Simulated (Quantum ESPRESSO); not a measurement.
FeBiO3, 10 atoms in the cell. It takes space group R3c (No. 161, trigonal). The conventional cell has a = 5.588 Å, b = 5.588 Å, c = 13.867 Å, α = 90.00°, β = 90.00°, γ = 120.00°. Around Bi (site symmetry 3) lie 6 O at 2.31 to 2.52 Å. Around Fe (site symmetry 3) lie 6 O at 1.94 to 2.12 Å. O (site symmetry 1) is surrounded by 2 Fe at 1.94 to 2.12 Å. 

```yaml
Program: Quantum ESPRESSO 7.5
Task: single point
Functional: PBE
Potentials_or_basis: SSSP 1.3 efficiency PBE
Cutoff: 871 eV
Density_cutoff: 10640 eV
k_mesh: 6 × 6 × 6
Occupations: fermi-dirac, width 0.05 eV
Spin: collinear spin, ferromagnetic start
Starting_moments: "[0.0, 0.0, 3.0, 3.0, 0.0, 0.0, 0.0, 0.0, 0.0, 0.0] μB"
Mixing_beta: 0.3
Most_SCF_iterations: 120
SCF_threshold: 2e-09 Ry
```

Potentials or basis: SSSP 1.3 efficiency PBE.

The run is started by

```sh
$ OMP_NUM_THREADS=1 mpirun -n 2 pw.x -nk 2 -in pw.in > pw.out
```

Hardware: 2 MPI ranks on Arm Neoverse V1, with other jobs on the host.

Problem. Estimate the wall time of this run.

Solution. It took 15 min on 2 MPI ranks on Arm Neoverse V1, on a shared host, peak memory 1.9 GiB a rank. Counts: scf iterations 19, k pools 2, bands 66, k points 32, g dense 311543.
